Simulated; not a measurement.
TlI: strain energy, fitted

TlI, Cmcm, a = 4.664 Å, b = 13.087 Å, c = 5.263 Å. The structure is a COD entry; whether it is the stable form wasn't checked. The program: r2SCAN, PAW, 500 eV, Γ-centred 6×2×4 mesh on 8 atoms, Gaussian smearing 0.02 eV; no spin polarisation. Series: biaxial strain in the a-b plane, c and atoms relaxed; x is the strain in per cent. y is the free energy over the unstrained cell, V0 = 40.157 Å³/atom.

| x (%) | y (meV/atom) |
| --- | --- |
| -2.0 | 2.32 |
| -1.0 | 0.65 |
| 0.0 | 0.00 |
| 1.0 | ? |
| 2.0 | 1.27 |

Problem. Fit y = c2 x² + c3 x³ to the other rows, turn c2 into a modulus, and predict the missing energy.

Solution. Least squares on the rows shown. y = 0.4528 x² − 0.06664 x³. In eV per unit strain² c2 is 4.528; M is the biaxial modulus (E = M V0 ε²): 4.528 × 160.2 / (40.157) = 18.1 GPa. Energies this small carry numerical noise of a few hundredths of a meV. The unstrained cell keeps some stress along the strain, worth a slope of -0.21 meV/atom per %, which the form leaves out. At x = 1.0 the fit asked for gives 0.39 meV/atom. The run gave 0.25 meV/atom, so the fit is 0.14 meV/atom too high, within twice the rms miss on the fitted rows (0.08 meV/atom).

Spin–orbit coupling is left out, which can shift energies with elements as heavy as these.

Cost: 5 runs of about 14 core-minutes in all, on Intel Xeon Platinum 8375C (Ice Lake) (shared hosts).